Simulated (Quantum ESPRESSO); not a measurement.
# Sn2Pt in Quantum ESPRESSO: the effect of pseudo set

The system is Sn2Pt.

```xyz
3
Lattice="0.0000 3.2125 3.2125 3.2125 0.0000 3.2125 3.2125 3.2125 0.0000" Properties=species:S:1:pos:R:3 pbc="T T T"
Pt    0.0000    0.0000    0.0000
Sn    4.8187    4.8187    4.8187
Sn    1.6062    1.6062    1.6062
```

Alike in all runs:

- Program: Quantum ESPRESSO 7.5
- Task: band structure
- Functional: PBEsol
- k mesh: 7 × 7 × 7
- Occupations: fermi-dirac, width 0.05 eV
- Spin: no spin polarisation

Problem. One run gave: pressure 1.3 GPa. Which pseudo set did it use?
A. GBRV 1.5 PBEsol
B. PseudoDojo 0.4.1 SR PBEsol standard
C. PseudoDojo 0.4 SR PBEsol stringent

Solution. A.

```csv
pseudo set,cutoff,pressure (GPa)
GBRV 1.5 PBEsol,925 eV,1.3
PseudoDojo 0.4.1 SR PBEsol standard,1143 eV,2.0
PseudoDojo 0.4 SR PBEsol stringent,1388 eV,1.9
```

Not every run made on this cell is shown here.

Run times: 3 timed runs behind this (PBEsol band structure; inputs of 3 atoms) took 2.5 to 3.9 min of wall time each, on 2 MPI ranks of Arm Neoverse V1. The hosts were shared with other jobs, which can slow a run.
